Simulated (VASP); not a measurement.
Write the native input for VASP 6.6.1 that does the following.

- Task: single point
- Functional: PBE
- Potentials or basis: VASP PAW PBE potentials, release 64 (Nd, Sb)
- Cutoff: 520 eV
- k mesh: 7 × 7 × 8
- Occupations: fermi-dirac, width 0.05 eV
- Spin: collinear spin, ferromagnetic start
- Starting moments: [3.0, 0.0] μB
- Further INCAR settings: ALGO = Normal; EDIFF = 1e-07; NBANDS = 20

The structure of NdSb lies in POSCAR:

```
NdSb
1.0
    4.1094780000      0.0000000000      0.0000000000
    0.0000000000      4.1094780000      0.0000000000
    0.0000000000      0.0000000000      3.4508070000
Nd Sb
1 1
Direct
    0.0079720000      0.0053000000     -0.0097730000
    0.4991320000      0.4963140000      0.5000110000
```

The cell comes from a database or a generator and needn't be the stable form of this composition.

The cell isn't the ideal one: atoms moved at random, drawn with an rms of 0.05 Å.

The input as run:

INCAR

```
SYSTEM = NdSb
PREC = Accurate ; ENCUT = 520
EDIFF = 1E-7 ; ISMEAR = -1
SIGMA = 0.05 ; LREAL = .FALSE.
LASPH = .TRUE. ; NELM = 120
ALGO = Normal ; ISIF = 2
LWAVE = .FALSE. ; LCHARG = .FALSE.
ISPIN = 2 ; MAGMOM = 3 0
LORBIT = 11 ; LMAXMIX = 6
GGA = PE ; NBANDS = 20
```

KPOINTS

```
Automatic mesh
0
G
  7 7 8
  0 0 0
```

Potentials or basis: VASP PAW PBE potentials, release 64 (Nd, Sb).

Run with:

```bash
$ cat potpaw_PBE.64/Nd/POTCAR potpaw_PBE.64/Sb/POTCAR > POTCAR
$ mpirun -np 1 vasp_std > vasp.out
```

It gave:

```yaml
Pressure: 0.3 GPa
Largest_force: 0.168 eV/Å
Band_gap_on_the_k_mesh: none (metal or under the smearing width)
Net_moment: 3.70 μB per cell
Site_moments: Nd +3.28; Sb -0.07 μB
Valence_electrons_inside_the_program's_atomic_spheres: Nd 11.23; Sb 2.48
```

Caveat: the magnetic or orbital state may not be the lowest; spin-orbit coupling is left out, which moves the levels of the heavy elements; without U or exact exchange the f levels are misplaced, which can close gaps and shift moments and volumes.

Wall time 13 min on 1 thread of AMD EPYC 7R43 64-Core Processor (Zen 3), on a shared host, peak memory 0.47 GiB.
